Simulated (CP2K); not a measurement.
# ZrB2 (P6/mmm) in CP2K: a series of runs, part 2 of 2

CP2K 2026.2. The steps go on from the part before.

### Step 4. Band structure, r2SCAN

Contents of zrb2_bands.inp:

```
&GLOBAL
  PROJECT zrb2_bands
  RUN_TYPE ENERGY_FORCE
  PRINT_LEVEL LOW
&END GLOBAL
&FORCE_EVAL
  METHOD QS
  STRESS_TENSOR ANALYTICAL
  &DFT
    BASIS_SET_FILE_NAME BASIS_MOLOPT_UZH
    POTENTIAL_FILE_NAME POTENTIAL_UZH
    &MGRID
      CUTOFF 700
      REL_CUTOFF 60
      NGRIDS 5
    &END MGRID
    &QS
      METHOD GPW
      EPS_DEFAULT 1.0E-9
    &END QS
    &KPOINTS
      SCHEME MONKHORST-PACK 10 10 8
      GAMMA_CENTERED T
      SYMMETRY T
      SYMMETRY_BACKEND SPGLIB
    &END KPOINTS
    &SCF
      SCF_GUESS ATOMIC
      EPS_SCF 1.0E-6
      MAX_SCF 100
      ADDED_MOS 15
      CHOLESKY OFF
      EPS_EIGVAL 1.0E-7
      &DIAGONALIZATION ON
        ALGORITHM STANDARD
      &END DIAGONALIZATION
      &MIXING ON
        METHOD BROYDEN_MIXING
        ALPHA 0.4
        BETA 1.5
        NBUFFER 8
      &END MIXING
      &SMEAR ON
        METHOD FERMI_DIRAC
        ELECTRONIC_TEMPERATURE [K] 580.226
      &END SMEAR
    &END SCF
    &XC
      &XC_FUNCTIONAL
        &MGGA_X_R2SCAN
        &END MGGA_X_R2SCAN
        &MGGA_C_R2SCAN
        &END MGGA_C_R2SCAN
      &END XC_FUNCTIONAL
    &END XC
    &PRINT
      &KPOINTS ON
      &END KPOINTS
      &MULLIKEN ON
      &END MULLIKEN
      &MO ON
        ENERGIES T
        OCCUPATION_NUMBERS T
        &EACH
          QS_SCF 0
        &END EACH
        ADD_LAST NUMERIC
      &END MO
      &BAND_STRUCTURE
        FILE_NAME bands.bs
        ADDED_MOS 4
        &KPOINT_SET
          UNITS B_VECTOR
          NPOINTS 10
          SPECIAL_POINT GAMMA 0.00000000 0.00000000 0.00000000
          SPECIAL_POINT M 0.50000000 0.00000000 0.00000000
          SPECIAL_POINT K 0.33333333 0.33333333 0.00000000
          SPECIAL_POINT GAMMA 0.00000000 0.00000000 0.00000000
          SPECIAL_POINT A 0.00000000 0.00000000 0.50000000
          SPECIAL_POINT L 0.50000000 0.00000000 0.50000000
          SPECIAL_POINT H 0.33333333 0.33333333 0.50000000
          SPECIAL_POINT A 0.00000000 0.00000000 0.50000000
        &END KPOINT_SET
        &KPOINT_SET
          UNITS B_VECTOR
          NPOINTS 10
          SPECIAL_POINT L 0.50000000 0.00000000 0.50000000
          SPECIAL_POINT M 0.50000000 0.00000000 0.00000000
        &END KPOINT_SET
        &KPOINT_SET
          UNITS B_VECTOR
          NPOINTS 10
          SPECIAL_POINT K 0.33333333 0.33333333 0.00000000
          SPECIAL_POINT H 0.33333333 0.33333333 0.50000000
        &END KPOINT_SET
      &END BAND_STRUCTURE
    &END PRINT
  &END DFT
  &SUBSYS
    &CELL
      A 3.1700000000 0.0000000000 0.0000000000
      B -1.5850000000 2.7453005300 0.0000000000
      C 0.0000000000 0.0000000000 3.5330000000
      PERIODIC XYZ
    &END CELL
    &COORD
      SCALED
      Zr  0.0000000000 0.0000000000 0.0000000000
      B   0.6666666667 0.3333333333 0.5000000000
      B   0.3333333333 0.6666666667 0.5000000000
    &END COORD
    &KIND Zr
      BASIS_SET TZVP-MOLOPT-SCAN-GTH-q12
      POTENTIAL GTH-SCAN-q12
    &END KIND
    &KIND B
      BASIS_SET TZVP-MOLOPT-SCAN-GTH-q3
      POTENTIAL GTH-SCAN-q3
    &END KIND
    &PRINT
      &ATOMIC_COORDINATES ON
      &END ATOMIC_COORDINATES
      &CELL ON
      &END CELL
      &SYMMETRY ON
      &END SYMMETRY
    &END PRINT
  &END SUBSYS
  &PRINT
    &FORCES ON
    &END FORCES
    &STRESS_TENSOR ON
    &END STRESS_TENSOR
  &END PRINT
&END FORCE_EVAL
```

Potentials or basis: POTENTIAL_UZH Zr GTH-SCAN-q12, B GTH-SCAN-q3; TZVP-MOLOPT-SCAN-GTH basis.

Run with:

```console
$ OMP_NUM_THREADS=1 cp2k.psmp -i zrb2_bands.inp -o zrb2_bands.out
```

zrb2_bands.out:

```text

 CP2K| version string:                                       CP2K version 2026.2
 CP2K| Input file name                                            zrb2_bands.inp

 GLOBAL| Force Environment number                                              1
 GLOBAL| Basis set file name                                    BASIS_MOLOPT_UZH
 GLOBAL| Potential file name                                       POTENTIAL_UZH
 GLOBAL| MM Potential file name                                     MM_POTENTIAL
 GLOBAL| Coordinate file name                                      __STD_INPUT__
 GLOBAL| Method name                                                        CP2K
 GLOBAL| Project name                                                 zrb2_bands
 GLOBAL| Run type                                                   ENERGY_FORCE
 GLOBAL| FFT library                                                       FFTW3
 GLOBAL| Diagonalization library                                       ScaLAPACK
 GLOBAL| Cholesky decomposition library                                ScaLAPACK
 GLOBAL| DGEMM library                                                      BLAS
 GLOBAL| Direct generalized diagonalization requested                          F
 GLOBAL| Matrix multiplication library                                 ScaLAPACK
 GLOBAL| Global print level                                                  LOW
 GLOBAL| Total number of message passing processes                             1
 GLOBAL| Number of threads for this process                                    1
 GLOBAL| CPU model name                                                  UNKNOWN

 CELL| Volume [angstrom^3]:                                            30.746295
 CELL| Vector a [angstrom]:       3.170     0.000     0.000   |a| =     3.170000
 CELL| Vector b [angstrom]:      -1.585     2.745     0.000   |b| =     3.170000
 CELL| Vector c [angstrom]:       0.000     0.000     3.533   |c| =     3.533000
 CELL| Angle (b,c), alpha [degree]:                                    90.000000
 CELL| Angle (a,c), beta  [degree]:                                    90.000000
 CELL| Angle (a,b), gamma [degree]:                                   120.000000
 CELL| Numerically orthorhombic:                                              NO
 CELL| Periodicity                                                           XYZ

 CELL_REF| Volume [angstrom^3]:                                        30.746295
 CELL_REF| Vector a [angstrom     3.170     0.000     0.000   |a| =     3.170000
 CELL_REF| Vector b [angstrom    -1.585     2.745     0.000   |b| =     3.170000
 CELL_REF| Vector c [angstrom     0.000     0.000     3.533   |c| =     3.533000
 CELL_REF| Angle (b,c), alpha [degree]:                                90.000000
 CELL_REF| Angle (a,c), beta  [degree]:                                90.000000
 CELL_REF| Angle (a,b), gamma [degree]:                               120.000000
 CELL_REF| Numerically orthorhombic:                                          NO
[... 602 lines left out ...]
 [... the levels of further k-points ...]

 !-----------------------------------------------------------------------------!
                     Mulliken Population Analysis

 #  Atom  Element  Kind  Atomic population                           Net charge
       1     Zr       1         11.810942                              0.189058
       2     B        2          3.095787                             -0.095787
       3     B        2          3.093270                             -0.093270
 # Total charge                             18.000000                  0.000000

 !-----------------------------------------------------------------------------!

 KPOINTS| Band Structure Calculation
 KPOINTS| Number of k-point sets                                               3
 KPOINTS| Number of added MOs/bands                                            4
 KPOINTS| Number of k-points in set    1                                      71
 KPOINTS| In units of b-vector [2pi/Bohr]
 KPOINTS| Special point     1       GAMMA     0.000000     0.000000     0.000000
 KPOINTS| Special point     2           M     0.500000     0.000000     0.000000
 KPOINTS| Special point     3           K     0.333333     0.333333     0.000000
 KPOINTS| Special point     4       GAMMA     0.000000     0.000000     0.000000
 KPOINTS| Special point     5           A     0.000000     0.000000     0.500000
 KPOINTS| Special point     6           L     0.500000     0.000000     0.500000
 KPOINTS| Special point     7           H     0.333333     0.333333     0.500000
 KPOINTS| Special point     8           A     0.000000     0.000000     0.500000
 KPOINTS| Number of k-points in set    2                                      11
 KPOINTS| In units of b-vector [2pi/Bohr]
 KPOINTS| Special point     1           L     0.500000     0.000000     0.500000
 KPOINTS| Special point     2           M     0.500000     0.000000     0.000000
 KPOINTS| Number of k-points in set    3                                      11
 KPOINTS| In units of b-vector [2pi/Bohr]
 KPOINTS| Special point     1           K     0.333333     0.333333     0.000000
 KPOINTS| Special point     2           H     0.333333     0.333333     0.500000

 ENERGY| Total FORCE_EVAL ( QS ) energy [hartree]            -52.377002937876838

 FORCES| Atomic forces [hartree/bohr]
 FORCES|   Atom     x               y               z               |f|
 FORCES|      1 -1.84333630E-08 -4.46231731E-07 -8.74200835E-17   4.46612300E-07
 FORCES|      2  9.65987108E-07 -2.58315707E-06 -6.95199421E-16   2.75786720E-06
 FORCES|      3  2.20954843E-07  4.24888560E-07  5.68523149E-16   4.78906390E-07
 FORCES| Sum     1.16850859E-06 -2.60450024E-06 -2.14096356E-16
 FORCES| Total atomic force                                       2.85461623E-06

 STRESS| Analytical stress tensor [bar]
 STRESS|                        x                   y                   z
 STRESS|      x        4.62754171147E+03  -2.35837647723E-01   8.05339652054E-08
 STRESS|      y       -2.35837647723E-01   4.62983954985E+03   1.44585018018E-07
 STRESS|      z        8.05339652054E-08   1.44585018018E-07   4.05428220953E+04
 STRESS| 1/3 Trace                                             1.66000677855E+04
 STRESS| Determinant                                           8.68620864720E+11

 STRESS| Eigenvectors and eigenvalues of the analytical stress tensor [bar]
 STRESS|                        1                   2                   3
 STRESS| Eigenvalues   4.62751775612E+03   4.62986350520E+03   4.05428220953E+04
 STRESS|      x           0.994880775982     -0.101055636073      0.000000000002
 STRESS|      y           0.101055636073      0.994880775982      0.000000000004
 STRESS|      z          -0.000000000003     -0.000000000004      1.000000000000
```

bands.bs:

```text
# Set 1: 8 special points, 71 k-points, 28 bands
#  Special point 1          0.00000000     0.00000000     0.00000000  GAMMA
#  Special point 2          0.50000000     0.00000000     0.00000000  M
#  Special point 3          0.33333333     0.33333333     0.00000000  K
#  Special point 4          0.00000000     0.00000000     0.00000000  GAMMA
#  Special point 5          0.00000000     0.00000000     0.50000000  A
#  Special point 6          0.50000000     0.00000000     0.50000000  L
#  Special point 7          0.33333333     0.33333333     0.50000000  H
#  Special point 8          0.00000000     0.00000000     0.50000000  A
#  Point 1      Spin 1:     0.00000000     0.00000000     0.00000000       0.01408451
#   Band    Energy [eV]     Occupation
       1   -37.24304811     2.00000000
       2   -14.79359605     2.00000000
       3   -14.19439930     2.00000000
       4   -14.19439512     2.00000000
       5    -0.56458305     2.00000000
       6    10.21026404     2.00000000
[... 20 lines left out ...]
      27    44.38001973     0.00000000
      28    44.38095264     0.00000000
[... 1409 lines left out ...]
      28    45.69217719     0.00000000
#  Point 49     Spin 1:     0.40000000     0.00000000     0.50000000       0.01408451
#   Band    Energy [eV]     Occupation
       1   -37.10322174     2.00000000
       2   -15.06970312     2.00000000
       3   -14.94422600     2.00000000
       4   -14.36457854     2.00000000
       5     2.18924879     2.00000000
       6     5.97785912     2.00000000
[... 13 lines left out ...]
      20    28.10309423     0.00000000
      21    31.12745511     0.00000000
      2
```

Results:

```yaml
Free_energy: -1425.2507 eV
Pressure: 1.7 GPa
Band_gap_on_the_k_mesh: none (metal or under the smearing width)
Mulliken_charges: Zr +0.19; B -0.10, -0.09 e
```

Stress tensor (GPa, compression positive):
```
0.46 0.00 0.00
0.00 0.46 0.00
0.00 0.00 4.05
```

Levels at the corners of the path, in eV from the Fermi level:
| point | band 7 | band 8 | band 9 | band 10 | band 11 | band 12 |
| --- | --- | --- | --- | --- | --- | --- |
| Γ | -2.75 | -2.61 | -2.48 | 3.81 | 3.81 | 4.59 |
| M | -4.12 | -3.23 | -2.76 | 2.37 | 2.62 | 5.38 |
| K | -7.21 | -2.58 | -2.58 | 1.72 | 1.72 | 3.52 |
| Γ | -2.75 | -2.61 | -2.48 | 3.81 | 3.81 | 4.59 |
| A | -1.02 | -1.02 | 0.45 | 0.45 | 0.96 | 0.96 |
| L | -4.87 | -4.35 | -2.08 | 4.17 | 4.35 | 5.78 |
| H | -5.16 | -2.81 | -2.81 | 4.53 | 6.54 | 6.54 |
| A | -1.02 | -1.02 | 0.45 | 0.45 | 0.96 | 0.96 |
| L | -4.87 | -4.35 | -2.08 | 4.17 | 4.35 | 5.78 |
| M | -4.12 | -3.23 | -2.76 | 2.37 | 2.62 | 5.38 |
| K | -7.21 | -2.58 | -2.58 | 1.72 | 1.72 | 3.52 |
| H | -5.16 | -2.81 | -2.81 | 4.53 | 6.54 | 6.54 |

Caveat: Mulliken charges move with the basis; the basis of atomic orbitals isn't converged, which shifts pressures, moduli and gaps.

### Step 5. Band structure, PBE

Edit zrb2_bands.inp of step 4 so:

```diff
@@ -12,5 +12,5 @@
     &MGRID
-      CUTOFF 700
+      CUTOFF 450
       REL_CUTOFF 60
-      NGRIDS 5
+      NGRIDS 4
     &END MGRID
@@ -44,3 +44,3 @@
         METHOD FERMI_DIRAC
-        ELECTRONIC_TEMPERATURE [K] 580.226
+        ELECTRONIC_TEMPERATURE 580.23
       &END SMEAR
@@ -48,7 +48,3 @@
     &XC
-      &XC_FUNCTIONAL
-        &MGGA_X_R2SCAN
-        &END MGGA_X_R2SCAN
-        &MGGA_C_R2SCAN
-        &END MGGA_C_R2SCAN
+      &XC_FUNCTIONAL PBE
       &END XC_FUNCTIONAL
@@ -70,3 +66,3 @@
         FILE_NAME bands.bs
-        ADDED_MOS 4
+        ADDED_MOS 6
         &KPOINT_SET
@@ -106,14 +102,13 @@
     &COORD
-      SCALED
       Zr  0.0000000000 0.0000000000 0.0000000000
-      B   0.6666666667 0.3333333333 0.5000000000
-      B   0.3333333333 0.6666666667 0.5000000000
+      B   1.5850000002 0.9151001766 1.7665000000
+      B   -0.0000000002 1.8302003534 1.7665000000
     &END COORD
     &KIND Zr
-      BASIS_SET TZVP-MOLOPT-SCAN-GTH-q12
-      POTENTIAL GTH-SCAN-q12
+      BASIS_SET TZVP-MOLOPT-PBE-GTH-q12
+      POTENTIAL GTH-PBE-q12
     &END KIND
     &KIND B
-      BASIS_SET TZVP-MOLOPT-SCAN-GTH-q3
-      POTENTIAL GTH-SCAN-q3
+      BASIS_SET TZVP-MOLOPT-PBE-GTH-q3
+      POTENTIAL GTH-PBE-q3
     &END KIND
@@ -124,4 +119,2 @@
       &END CELL
-      &SYMMETRY ON
-      &END SYMMETRY
     &END PRINT
```

Potentials or basis: POTENTIAL_UZH Zr GTH-PBE-q12, B GTH-PBE-q3; TZVP-MOLOPT-PBE-GTH basis.

Run with:

```console
$ OMP_NUM_THREADS=1 cp2k.psmp -i zrb2_bands.inp -o zrb2_bands.out
```

The run converged, but a check on its numbers failed (symmetry, net force, bounds or a known fault of this set-up), so they aren't taken as properties of the crystal.

Caveat: Mulliken charges move with the basis; the pressure on the cell as given is tens of GPa; the basis of atomic orbitals isn't converged, which shifts pressures, moduli and gaps.

### Step 6. Summary

| level | potentials or basis | smearing | EPS_DEFAULT | NGRIDS | points a segment of the path (NPOINTS) | CUTOFF of the grids | gap on the mesh (eV) | pressure (GPa) |
| --- | --- | --- | --- | --- | --- | --- | --- | --- |
| PBEsol | POTENTIAL_UZH Zr GTH-PBE-q12, B GTH-PBE-q3; TZVP-MOLOPT-PBE-GTH basis | fermi-dirac 0.05 eV | 1.0E-10 | 5 | 6 | 450 Ry | none | -1.5 |
| LDA | GTH_POTENTIALS Zr GTH-PADE-q12, B GTH-PADE-q3; TZVP-MOLOPT-PBE-GTH basis | fermi-dirac 0.01 eV | 1.0E-10 | 4 | 8 | 450 Ry | none | -9.7 |
| r2SCAN | POTENTIAL_UZH Zr GTH-SCAN-q12, B GTH-SCAN-q3; TZVP-MOLOPT-SCAN-GTH basis | fermi-dirac 0.05 eV | 1.0E-9 | 5 | 10 | 700 Ry | none | 1.7 |

Alike in all rows: task band structure; no spin polarisation; cell as given; k mesh 10 × 10 × 8.

Caveats: the basis of atomic orbitals isn't converged, which shifts pressures, moduli and gaps; the potentials were made for another functional, which shifts forces and pressure (some runs).

Absolute energies hang on the potentials; compare differences alone.
